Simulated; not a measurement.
LiHS: excitons and shallow donors from band masses and screening

The calculation used DFT r2SCAN, scalar-relativistic, plane waves, PAW.

Settings: cutoff 500 eV, Γ-centred mesh 4×6×6 on the computed 6-atom cell, Gaussian smearing of 0.02 eV; no spin polarisation.

Relaxed cell: Ama2, a = 6.111 Å, b = 5.600 Å, c = 5.508 Å, α = 90.00°, β = 90.00°, γ = 90.00°, 6 atoms in the primitive cell. Whether it is the stable form of this composition wasn't checked.

The calculation gives a Kohn–Sham gap of 3.95 eV, an electron mass of 0.509 mₑ and a hole mass of 0.974 mₑ (harmonic means over x, y, z and over the bands degenerate at each edge), and ε∞ = 3.26 (independent particles, mean of the diagonal). Masses and screening differ among the axes, which the isotropic model averages.

Question: Estimate the binding energy and radius of a Wannier–Mott exciton and of a shallow donor, and say whether the hydrogenic model can hold.

Answer: The reduced mass is μ = mₙmₕ/(mₙ + mₕ) = 0.334 mₑ, with mₙ and mₕ the band masses. With E_b = 13.606 eV × μ/ε² and a = 0.529 Å × ε/μ (μ in mₑ) the exciton has E_b = 429 meV and a = 5.2 Å. For a donor μ is the electron mass: 653 meV and 3.4 Å. The radius isn't large against the shortest lattice vector (3.93 Å), so the continuum picture is doubtful and the numbers are only a scale. In a polar crystal the ions screen too, so a state bound more weakly than an optical phonon feels the larger static constant, which lowers the energy and widens the orbit. The other way, the small Kohn–Sham gap and the missing local fields make ε∞ too large and the masses tend to be too light, which underbinds.

Cost: 4 runs of about 7.4 core-minutes in all, on Arm Neoverse V1 (shared hosts).